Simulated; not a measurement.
# CoO under changes of volume

One of the cells (9.578 Å³/atom); the others are scaled copies at fixed shape and fractional positions:

```
Co O
1.0
     1.50547    0.86918    2.43993
    -1.50547    0.86918    2.43993
     0.00000   -1.73837    2.43993
Co O
1 1
Cartesian
  0.0000 0.0000 0.0000
  0.0000 0.0000 3.6599
```

The cell is a database's computed one.

```yaml
Program: an electronic-structure code
Functional: r2SCAN
Potentials_or_basis: all-electron LAPW, scalar-relativistic
Cutoff: 363 eV (chosen from the basis error)
Basis_error_allowed: 0.001 eV/atom
k_mesh: 11 × 11 × 11
Occupations: fermi-dirac, width 0.05 eV
Spin: collinear spin, ferromagnetic start
Starting_moments: "[2.0, 0.0] μB"
```

| volume (Å³/atom) | energy over the lowest point (meV/atom) | pressure (GPa) | gap on the mesh (eV) |
| --- | --- | --- | --- |
| 9.003 | 25.19 | 14.5 | 0.18 |
| 9.195 | 11.04 | 9.2 | 0.29 |
| 9.387 | 2.84 | 4.5 | 0.39 |
| 9.578 | 0.00 | 0.3 | 0.48 |
| 9.770 | ? | ? | ? |
| 9.961 | 8.20 | -6.9 | 0.66 |
| 10.153 | 18.33 | -10.0 | 0.73 |

Task: What does the run at 9.770 Å³/atom give?

Result: Energy over the lowest point 1.95 meV/atom; pressure -3.5 GPa; gap on the mesh 0.57 eV.

Worked out: A Birch-Murnaghan fit of order 3 (a polynomial in V^(-2/3)) to the other rows has its minimum at 9.59 Å³/atom with B0 = V·E''(V) = 199 GPa and B' = 4.4 at fixed shape and positions, which overstates the stiffness. It gives 1.96 meV/atom at 9.770 Å³/atom, against the run's 1.95, and -dE/dV = -3.5 GPa, against -3.5. A straight line through the other rows of the gap, of slope 4.58 eV per unit of ln V, gives 0.57 eV, against the run's 0.57.

Energies are extrapolated to zero smearing.

Caveats: an odd mesh through Γ misses points on the zone boundary, where band edges often lie; a cell with one magnetic atom can't hold antiferromagnetic order, which such compounds often take.

Timing: 7 timed runs behind this (r2SCAN single point; inputs of 2 atoms) took 60 to 79 s of wall time each (median 70 s), on 2 threads of AMD EPYC 7R43 (Zen 3). Launch command: `dft run input.yaml --threads 2 --pin off --max-ram 6144MiB --backend cpu --events-out ev --progress --plain --runs-dir out`. The hosts were shared, so the times are rough. The program was a development build.
